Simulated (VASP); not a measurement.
The system is BaO.

```xyz
4
Lattice="4.4482 0.0000 0.0000 -2.2241 3.8522 0.0000 0.0000 0.0000 5.4600" Properties=species:S:1:pos:R:3 pbc="T T T"
Ba    2.2241    1.2841    2.3891
Ba    0.0000    2.5682    5.1191
O     2.2241    1.2841    5.1183
O     0.0000    2.5682    2.3883
```

The cell comes from a database or a generator and needn't be the stable form of this composition.

```yaml
Program: VASP 6.6.1
Task: relaxation of cell and atoms
Functional: LDA
Potentials_or_basis: VASP PAW LDA potentials, release 64 (Ba_sv, O)
Cutoff: 600 eV
k_mesh: 9 × 9 × 6
Occupations: gaussian, width 0.02 eV
Spin: no spin polarisation
```

At the start: pressure 1.9 GPa; volume 23.39 Å³/atom.

Question: How do energy, volume and symmetry change on relaxing?

Answer: Over 8 steps the energy falls by 3.7 meV/atom and the volume is 24.01 Å³/atom (+2.7 %); space group P6_3/mmc (No. 194, to 0.05 Å).

The path:
```
step  energy change (eV)  largest force (eV/Å)  pressure (GPa)  volume (Å³)
   1              0.0000                0.0008            1.89        93.56
   2             -0.0110                0.0005           -0.87        97.34
   3             -0.0145                0.0006            0.00        96.07
   4             -0.0145                0.0006           -0.04        96.12
   5             -0.0146                0.0006           -0.04        96.12
   6             -0.0146                0.0006           -0.04        96.13
   7             -0.0146                0.0006           -0.04        96.13
   8             -0.0146                0.0005            0.02        96.04
```

Final structure:
```cif
data_structure
_symmetry_space_group_name_H-M 'P 1'
_symmetry_Int_Tables_number 1
_cell_length_a 4.4920
_cell_length_b 4.4920
_cell_length_c 5.4962
_cell_angle_alpha 90.000
_cell_angle_beta 90.000
_cell_angle_gamma 120.000
_cell_volume 96.04
loop_
_atom_site_label
_atom_site_type_symbol
_atom_site_fract_x
_atom_site_fract_y
_atom_site_fract_z
_atom_site_occupancy
Ba1 Ba 0.66667 0.33333 0.43756 1
Ba2 Ba 0.33333 0.66667 0.93756 1
O1 O 0.66667 0.33333 0.93744 1
O2 O 0.33333 0.66667 0.43744 1
```

Cost: the LDA cell relaxation behind this (4 atoms in its input) took 4.3 min on one MPI rank of Intel Xeon 6975P-C (Granite Rapids). Command: `mpirun -np 1 vasp_std > vasp.out`. The host was shared, so the time is rough.
